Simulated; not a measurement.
A relaxation computed with an electronic-structure code, from input to last step.

```yaml
crystal:
  lattice:
    - [5.7012924942, -1.837921109, -0.0059615921]
    - [5.7012924942, 1.837921109, -0.0059615921]
    - [-0.7932420657, 0.0, 4.748965419]
  atoms:
    - { symbol: Co, position: [0.0, 0.0, 0.0] }
    - { symbol: Co, position: [0.0, 0.0, 0.5] }
    - { symbol: Co, position: [0.8027816938, 0.8027816938, 0.6729854751] }
    - { symbol: Co, position: [0.1972183062, 0.1972183062, 0.3270145249] }
    - { symbol: Ge, position: [0.8166319769, 0.8166319769, 0.1810615439] }
    - { symbol: Ge, position: [0.1833680231, 0.1833680231, 0.8189384561] }
    - { symbol: Ge, position: [0.5695692598, 0.5695692598, 0.2814340445] }
    - { symbol: Ge, position: [0.4304307402, 0.4304307402, 0.7185659555] }
basis:
  ecutwfc: 420
kpoints:
  mp_grid: { grid: [10, 10, 8] }
hamiltonian:
  xc: pbesol
scf:
  occupations: { method: gaussian, width: 0.1 }
output:
  forces: true
  stress: true
  eigenvalues: true
relax:
  adjacent_minimum: "off"
  f_tol: 0.01
  max_steps: 30
  cell: { stress_tol: 0.1, fix: [volume] }
```

```bash
dft run input.yaml --threads 2 --pin off --max-ram 5120MiB --backend cpu --events-out ev --progress --plain --runs-dir out
```

Computed with DFT PBEsol, scalar-relativistic, plane waves, PAW.

The volume is held at 0.97 times that of the relaxed cell.

Of 5 frames 4 are shown, positions in Å and forces in eV/Å; the SCF threshold varies from step to step. Steps run on the plane waves of an earlier cell, with a Pulay correction in the pressure. The basis is chosen afresh for the last frame, the zero of the energies, and at times for earlier ones too; energy and pressure step there, also at an unchanged geometry. Spin polarisation was left out; whether the Co atoms would carry moments isn't shown by this run.

```xyz
8
Lattice="5.7013 -1.8379 -0.0060 5.7013 1.8379 -0.0060 -0.7932 0.0000 4.7490" Properties=species:S:1:pos:R:3:forces:R:3 pbc="T T T" step=1 free_energy_over_end_meV_per_atom=0.87 pressure_GPa=6.12
Co    0.0000    0.0000    0.0000    0.0000    0.0000    0.0000
Co   -0.3966    0.0000    2.3745    0.0000    0.0000    0.0000
Co    8.6199    0.0000    3.1864   -0.1505    0.0000   -0.0237
Co    1.9894    0.0000    1.5506    0.1505    0.0000    0.0237
Ge    9.1681    0.0000    0.8501   -0.0332    0.0000   -0.0605
Ge    1.4413    0.0000    3.8869    0.0332    0.0000    0.0605
Ge    6.2713    0.0000    1.3297    0.0226    0.0000   -0.0087
Ge    4.3380    0.0000    3.4073   -0.0226    0.0000    0.0087
8
Lattice="5.6908 -1.8401 -0.0131 5.6908 1.8401 -0.0131 -0.7977 0.0000 4.7532" Properties=species:S:1:pos:R:3:forces:R:3 pbc="T T T" step=2 free_energy_over_end_meV_per_atom=0.44 pressure_GPa=5.89
Co    0.0000    0.0000    0.0000    0.0000    0.0000    0.0000
Co   -0.3989    0.0000    2.3766    0.0000    0.0000    0.0000
Co    8.5930    0.0000    3.1742   -0.1088    0.0000   -0.0014
Co    1.9908    0.0000    1.5528    0.1088    0.0000    0.0014
Ge    9.1472    0.0000    0.8346   -0.0021    0.0000   -0.0350
Ge    1.4366    0.0000    3.8923    0.0021    0.0000    0.0350
Ge    6.2608    0.0000    1.3237    0.0026    0.0000    0.0118
Ge    4.3230    0.0000    3.4032   -0.0026    0.0000   -0.0118
8
Lattice="5.6696 -1.8449 -0.0322 5.6696 1.8449 -0.0322 -0.8107 0.0000 4.7612" Properties=species:S:1:pos:R:3:forces:R:3 pbc="T T T" step=3 free_energy_over_end_meV_per_atom=0.02 pressure_GPa=5.42
Co    0.0000    0.0000    0.0000    0.0000    0.0000    0.0000
Co   -0.4053    0.0000    2.3806    0.0000    0.0000    0.0000
Co    8.5322    0.0000    3.1449   -0.0123    0.0000    0.0064
Co    1.9963    0.0000    1.5518    0.0123    0.0000   -0.0064
Ge    9.1106    0.0000    0.7972   -0.0271    0.0000   -0.0108
Ge    1.4179    0.0000    3.8996    0.0271    0.0000    0.0108
Ge    6.2364    0.0000    1.3118    0.0160    0.0000    0.0045
Ge    4.2921    0.0000    3.3849   -0.0160    0.0000   -0.0045
8
Lattice="5.6693 -1.8455 -0.0362 5.6693 1.8455 -0.0362 -0.8140 0.0000 4.7605" Properties=species:S:1:pos:R:3:forces:R:3 pbc="T T T" step=5 free_energy_over_end_meV_per_atom=0.00 pressure_GPa=5.34
Co    0.0000    0.0000    0.0000    0.0000    0.0000    0.0000
Co   -0.4070    0.0000    2.3803    0.0000    0.0000    0.0000
Co    8.5265    0.0000    3.1375    0.0016    0.0000    0.0060
Co    1.9981    0.0000    1.5507   -0.0016    0.0000   -0.0060
Ge    9.1074    0.0000    0.7889    0.0059    0.0000   -0.0027
Ge    1.4171    0.0000    3.8993   -0.0059    0.0000    0.0027
Ge    6.2376    0.0000    1.3095   -0.0030    0.0000   -0.0043
Ge    4.2869    0.0000    3.3786    0.0030    0.0000    0.0043
```

The run took 2.2 min on 2 threads of Intel(R) Xeon(R) 6975P-C (Granite Rapids) (shared host), peak memory 1.4 GiB.